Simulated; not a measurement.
BaGe₂: one input, then a changed one

The cell is COD entry 7221211, as deposited and not checked against the literature; nothing was relaxed.

First run: DFT, PBE, PAW with the program's default frozen-core files, scalar-relativistic.

Command: `dft run input.yaml --threads 2 --pin off --max-ram 6144MiB --backend cpu --events-out ev --progress --plain --runs-dir out` The run took about 73 s on 2 threads of a shared machine.

```yaml
crystal:
  lattice:
    - [-2.3775, 2.3775, 7.3655]
    - [2.3775, -2.3775, 7.3655]
    - [2.3775, 2.3775, -7.3655]
  atoms:
    - { symbol: Ba, position: [0.0, 0.0, 0.0] }
    - { symbol: Ba, position: [0.75, 0.25, 0.5] }
    - { symbol: Ge, position: [0.415, 0.415, 0.0] }
    - { symbol: Ge, position: [0.165, 0.665, 0.5] }
    - { symbol: Ge, position: [0.335, 0.835, 0.5] }
    - { symbol: Ge, position: [0.585, 0.585, 0.0] }
kpoints:
  mp_grid: { grid: [10, 10, 10] }
  band_path:
    path:
      - [0.0, 0.0, 0.0]
      - [0.0, 0.0, 0.5]
      - [0.25, 0.25, 0.25]
      - [0.0, 0.5, 0.0]
      - [0.0, 0.0, 0.0]
      - [0.5, 0.5, -0.5]
      - [0.2760481325, 0.7239518675, -0.2760481325]
      - [-0.2760481325, 0.2760481325, 0.2760481325]
      - [0.0, 0.0, 0.0]
    npoints: 14
scf:
  occupations: { method: fermi_dirac, width: 0.03 }
hamiltonian:
  xc: pbe
  pseudopotentials: { kind: paw }
output:
  forces: true
  stress: true
  eigenvalues: true
  efg: { contact_densities: true }
  populations: true
  bader: true
  dos: { projected: true, de: 0.2, e_range: [-14, 8] }
  write_density: true
  write_potential: true
  elf: true
  volumetric_format: npy
```

Result: converged; pressure 1.34 GPa; largest force 0.238 eV/Å; no gap on the k mesh; 8 SCF iterations.

No spin–orbit coupling, which matters for the heavy atoms here.

The input is then changed:

```diff
@@ -26,7 +26,8 @@
     npoints: 14
 scf:
-  occupations: { method: fermi_dirac, width: 0.03 }
+  occupations: { method: gaussian, width: 0.1 }
+  n_extra_bands: 1
 hamiltonian:
-  xc: pbe
+  xc: rpbe
   pseudopotentials: { kind: paw }
 output:
@@ -36,6 +37,4 @@
   efg: { contact_densities: true }
   populations: true
-  bader: true
-  dos: { projected: true, de: 0.2, e_range: [-14, 8] }
   write_density: true
   write_potential: true
```

What does the second run give?

It converged; pressure 2.89 GPa; largest force 0.227 eV/Å; no gap on the k mesh; 8 SCF iterations.

The results part of its log:

```
SCF 1 converged in 8 iterations: F = -29124.079695 eV  dr2 = 1.25e-8
  greatest PAW one-centre occupation: 0.998 electrons in one spin orbital (limit 2), on the Ge atom at site 5 (counted from 0), in its partial waves of l = 2
NSCF: frozen V_eff on 113 k-points
SCF converged after 8 iterations
Free energy (F): -29124.079695 eV
Harris-Foulkes:  -29124.079695 eV  (|F-HF|=8.42e-9)
Internal energy: -29124.065698 eV  (E = F + TS)
E sigma→0 (E₀):  -29124.072697 eV
Entropy (-TS):   -0.013996 eV (-2.333 meV/atom)
Fermi energy:    9.211441 eV
--- Per-component energies (eV) ---
  E_band       = -615.051467
  E_kinetic    = 782.628086
  E_local      = -10962.284422  (includes V_loc(G=0)·N_el)
  E_nonlocal   = 1778.982151
  E_hartree    = 4810.891480
  E_xc         = -640.882015
  E_vxc        = -530.852734  (∫ρ·V_xc dr)
  E_paw        = -18565.354118  (= ΣΔE_a)
  E_vpaw       = -1305.317985  (= ΣTr[D̂ρ^β])
  E_aug_tail   = 0.001270  (compensation charges beyond the density's cutoff)
  E_ewald      = -6327.220610
  E_core_change = -0.827521  (= ΣΔE_core)
  E_smearing   = -0.013996  (= −TS)
  E_closure    = -0.000000  (closes the sum)
  Σ components = -29124.079695   (vs F -29124.079695, Δ=0.00e0)
--- Forces (eV/Å), atoms counted from 1 ---
  atom   1  Ba     0.00000000     0.00000000     0.00000000
  atom   2  Ba     0.00000000    -0.00000000     0.00000000
  atom   3  Ge    -0.00000000     0.00000000     0.22672606
  atom   4  Ge     0.00000000     0.00000000     0.22672606
  atom   5  Ge    -0.00000000     0.00000000    -0.22672606
  atom   6  Ge     0.00000000     0.00000000    -0.22672606
  max |Σ_I F_I| component: 5.55e-17 eV/Å
--- Stress (GPa, compression-positive) ---
        3.044264       0.000000       0.000000
        0.000000       3.044264       0.000000
        0.000000       0.000000       2.588887
  P = ⅓ Tr σ = 2.8925 GPa (28.925 kbar)
--- PAW observables at the nuclei: V_zz in 10²¹ V/m², potentials from the cell's mean, atoms counted from 1 ---
  atom   1  Ba V_zz =    -1.475150   η = 0.0000   by run symmetry: allowed
            electrostatic potential = -9623.668142 V   contact ρ = 2066545.111847 e/Å³
  atom   2  Ba V_zz =    -1.475150   η = 0.0000   by run symmetry: allowed
            electrostatic potential = -9623.668142 V   contact ρ = 2066545.111847 e/Å³
  atom   3  Ge V_zz =   -10.488356   η = 0.9229   by run symmetry: allowed
            electrostatic potential = -4323.361917 V   contact ρ = 210383.187567 e/Å³
  atom   4  Ge V_zz =   -10.488356   η = 0.9229   by run symmetry: allowed
            electrostatic potential = -4323.361917 V   contact ρ = 210383.187567 e/Å³
  atom   5  Ge V_zz =   -10.488356   η = 0.9229   by run symmetry: allowed
            electrostatic potential = -4323.361917 V   contact ρ = 210383.187567 e/Å³
  atom   6  Ge V_zz =   -10.488356   η = 0.9229   by run symmetry: allowed
            electrostatic potential = -4323.361917 V   contact ρ = 210383.187567 e/Å³
--- Band table (eV; the first three rows and the last of 102) ---
  k-point 0: bands = ["-18.2795", "-18.2397", "-15.1185", "-15.1104", "-15.0762", "-15.0762", "-15.0530", "-15.0111", "-15.0063", "-15.0063", "-15.0012", "-14.9983", "-14.9664", "-14.9384", "-14.9291", "-14.9278", "-14.9278", "-14.9216", "-14.9216", "-14.9063", "-14.8732", "-14.8676", "-3.9896", "-3.5341", "-3.5341", "-3.5182", "-3.5182", "-3.3724", "-1.4634", "0.8758", "1.3459", "5.7422", "6.6378", "6.6378", "7.7440", "7.8887", "7.8887", "8.3807", "10.1301"]
  k-point 1: bands = ["-18.2769", "-18.2393", "-15.1228", "-15.1135", "-15.0793", "-15.0714", "-15.0597", "-15.0124", "-15.0098", "-15.0000", "-15.0000", "-14.9898", "-14.9638", "-14.9414", "-14.9331", "-14.9282", "-14.9263", "-14.9193", "-14.9185", "-14.9057", "-14.8736", "-14.8678", "-3.9566", "-3.5996", "-3.5643", "-3.5580", "-3.5396", "-3.3686", "-1.2800", "0.8873", "1.3456", "5.1401", "6.1466", "7.3809", "7.4392", "7.8026", "7.9746", "9.0168", "10.1229"]
  k-point 2: bands = ["-18.2700", "-18.2385", "-15.1314", "-15.1213", "-15.0866", "-15.0727", "-15.0614", "-15.0188", "-15.0059", "-14.9968", "-14.9884", "-14.9782", "-14.9580", "-14.9472", "-14.9397", "-14.9297", "-14.9218", "-14.9148", "-14.9142", "-14.9041", "-14.8746", "-14.8683", "-3.8715", "-3.7391", "-3.6341", "-3.6077", "-3.5921", "-3.3699", "-0.8837", "0.9549", "1.2048", "4.3462", "5.7135", "6.8528", "7.6166", "8.1350", "8.4165", "9.2249", "10.1187"]
  k-point 101: bands = ["-18.2597", "-18.2597", "-15.1144", "-15.1144", "-15.0765", "-15.0765", "-15.0347", "-15.0347", "-15.0065", "-15.0065", "-15.0044", "-15.0044", "-14.9365", "-14.9365", "-14.9334", "-14.9334", "-14.9271", "-14.9271", "-14.9144", "-14.9144", "-14.8708", "-14.8708", "-3.7302", "-3.7302", "-3.5963", "-3.5963", "-3.4543", "-3.4543", "-0.6607", "-0.6607", "3.6068", "3.6068", "6.6816", "6.6816", "7.8803", "7.8803", "7.8987", "7.8987", "10.4575"]
--- Löwdin populations: 6 sites ---
  site symbol       q [e]
     0     Ba      8.2720
     1     Ba      8.2720
     2     Ge     14.6652
     3     Ge     14.6652
     4     Ge     14.6652
     5     Ge     14.6652
  spilling = 0.010464 (of n_electrons = 76.000000)
```
